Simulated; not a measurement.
SrTiO3 (I4/mcm) from a database of computed structures was put through the program (plane waves). Cell and atoms come from a relaxation with PBEsol.

The cell:
```
CELL_PARAMETERS angstrom
-2.74368 2.74368 3.90432
2.74368 -2.74368 3.90432
2.74368 2.74368 -3.90432
ATOMIC_POSITIONS crystal
Sr 0.75000 0.25000 0.50000
Sr 0.25000 0.75000 0.50000
Ti 0.00000 0.00000 0.00000
Ti 0.50000 0.50000 0.00000
O 0.77460 0.27460 0.04920
O 0.27460 0.22540 0.50000
O 0.72540 0.77460 0.50000
O 0.22540 0.72540 0.95080
O 0.75000 0.75000 0.00000
O 0.25000 0.25000 0.00000
```

Main lines of the log:
```
Crystal: 10 atoms, lattice volume = 117.563 Å³
Basis set: ecut = 420 eV, 2277 PW (Γ)
Bands: 50, of which v1, the nominal top of the filled ones, is band 40 counted from 1 (39 counted from 0)
Symmetry: 16 space group operations
k-points: 112 of 216 (irreducible under 1 space group operation, time reversal used)
preconditioner: auto → Resta (q_TF=auto, 2.559 Å⁻¹)  ε∞=5.8  [insulator: Δε(μ)=1.779 eV  ℏωp=26.5 eV]
SCF 1 converged in 10 iterations: F = -15314.500266 eV  dr2 = 2.07e-11
SCF 1 converged in 5 iterations: F = -15314.317510 eV  dr2 = 8.33e-8
SCF converged after 10 iterations
Free energy (F): -15314.500266 eV
Fermi energy:    9.914736 eV
--- Per-component energies (eV) ---
  E_band       = -402.518140
  E_kinetic    = 2092.601565
  E_local      = -4709.900503
  E_nonlocal   = 703.141507
  E_hartree    = 1639.710973
  E_xc         = -982.183238
  E_vxc        = -1138.224435
  E_paw        = -8242.349674
  E_vpaw       = -629.573246
  E_ewald      = -5816.295104
  E_core_change = 0.759191
--- Phonons (Γ-DFPT): 8 representative perturbations + reference, on 112 of 216 k-points ---
  Γ frequencies (cm⁻¹): -67.78 -67.78 -63.07 0.00 0.00 0.00 34.55 34.55 124.61 136.47 136.47 141.29 159.18 159.18 166.78 244.69 244.69 255.25 423.98 427.01 427.01 429.13 430.63 430.63 463.66 472.41 522.84 522.84 526.73 820.36
  ε∞ (high-frequency dielectric tensor):
        6.314238     0.000000     0.000000
        0.000000     6.314238     0.000000
        0.000000     0.000000     6.345770
  Born effective charges Z* (e; rows j = field, columns β = displacement):
    site 0:
         2.51667    0.00000    0.00000
         0.00000    2.51667    0.00000
         0.00000    0.00000    2.57879
    site 1:
         2.51667    0.00000    0.00000
         0.00000    2.51667    0.00000
         0.00000    0.00000    2.57879
    site 2:
         7.26718    0.33673    0.00000
        -0.33673    7.26718    0.00000
         0.00000    0.00000    7.27074
    site 3:
         7.26718   -0.33673    0.00000
         0.33673    7.26718    0.00000
         0.00000    0.00000    7.27074
    site 4:
        -3.88473    1.86435    0.00000
         1.86435   -3.88473    0.00000
         0.00000    0.00000   -2.05208
    site 5:
        -3.88473   -1.86435    0.00000
        -1.86435   -3.88473    0.00000
         0.00000    0.00000   -2.05208
    site 6:
        -3.88473   -1.86435    0.00000
        -1.86435   -3.88473    0.00000
         0.00000    0.00000   -2.05208
    site 7:
        -3.88473    1.86435    0.00000
         1.86435   -3.88473    0.00000
         0.00000    0.00000   -2.05208
    site 8:
        -2.01440    0.00000    0.00000
         0.00000   -2.01440    0.00000
         0.00000    0.00000   -5.74536
    site 9:
        -2.01440    0.00000    0.00000
         0.00000   -2.01440    0.00000
         0.00000    0.00000   -5.74536
  ε∞ is read to err by 2.9e-2, Z* by 4.4e-2 e
  optical modes at Γ without the LO–TO term, one row a degenerate level:
      ω (cm⁻¹)  modes    IR ((D/Å)²/amu)
        -67.78      2           289.1321
        -63.07      1           148.6512
         34.55      2             0.0000
        124.61      1             0.0000
        136.47      2             0.0000
        141.29      1             0.0000
        159.18      2             2.7597
        166.78      1             0.0062
        244.69      2             0.0782
        255.25      1             0.0000
        423.98      1             0.0000
        427.01      2             1.7731
        429.13      1             0.0000
        430.63      2             0.0000
        463.66      1             0.0000
        472.41      1             0.0000
        522.84      2            52.5582
        526.73      1            25.2916
        820.36      1             0.0000
  optical modes at Γ + LO–TO along q̂ = [1.0000, 0.0000, 0.0000]:
      ω (cm⁻¹)  modes    IR ((D/Å)²/amu)
        -67.78      1           144.5660
        -63.07      1           148.6512
         34.55      2             0.0000
        124.61      1             0.0000
        136.47      2             0.0000
        141.29      1             0.0000
        158.19      1             0.0085
        159.18      1             1.3799
        166.78      1             0.0062
        244.65      1             0.0015
        244.69      1             0.0391
        255.25      1             0.0000
        421.25      1             2.7268
        423.98      1             0.0000
        427.01      1             0.8865
        429.13      1             0.0000
        430.63      2             0.0000
        453.22      1            11.3424
        463.66      1             0.0000
        472.41      1             0.0000
        522.84      1            26.2791
        526.73      1            25.2916
        752.38      1           159.0715
        820.36      1             0.0000
  optical modes at Γ + LO–TO along q̂ = [0.0000, 1.0000, 0.0000]: as above
  optical modes at Γ + LO–TO along q̂ = [0.0000, 0.0000, 1.0000]:
      ω (cm⁻¹)  modes    IR ((D/Å)²/amu)
        -67.78      2           289.1321
         34.55      2             0.0000
        124.61      1             0.0000
        136.47      2             0.0000
        141.29      1             0.0000
        159.18      2             2.7597
        166.77      1             0.0000
        244.69      2             0.0782
        255.25      1             0.0000
        423.98      1             0.0000
        427.01      2             1.7731
        429.13      1             0.0000
        430.63      2             0.0000
        454.42      1            14.5977
        463.66      1             0.0000
        472.41      1             0.0000
        522.84      2            52.5582
        751.18      1           159.3512
        820.36      1             0.0000
```

Q: What input produced it? Give the YAML.

A:
```yaml
crystal:
  # lattice and atoms as above
kpoints:
  mp_grid: { grid: [6, 6, 6] }
hamiltonian:
  xc: pbesol
scf:
  occupations: { method: fixed }
phonons:
  method: dfpt
  dielectric: true
  qpoints: [[0, 0, 0]]
  rigid_motions: translations
```
There is no exchange loop, so no exact exchange. Frequencies at Γ with ε∞ and Born charges come from phonons by dfpt with dielectric on. The lines shown narrow the functional down without fixing it; this is the one that was run. Keys that aren't typed take their defaults; thresholds and the kind of smearing can't be read off these lines.

Run as `dft run input.yaml --threads 2 --pin off --max-ram 29491MiB --backend cpu --events-out ev --progress --plain --runs-dir out`. It took 9.2 min on 2 threads of AMD EPYC 7R13 Processor (Zen 3) (shared host), load about 1.4 per core; peak host memory 2.7 GiB.

No spin polarisation and no zero-point or thermal motion.
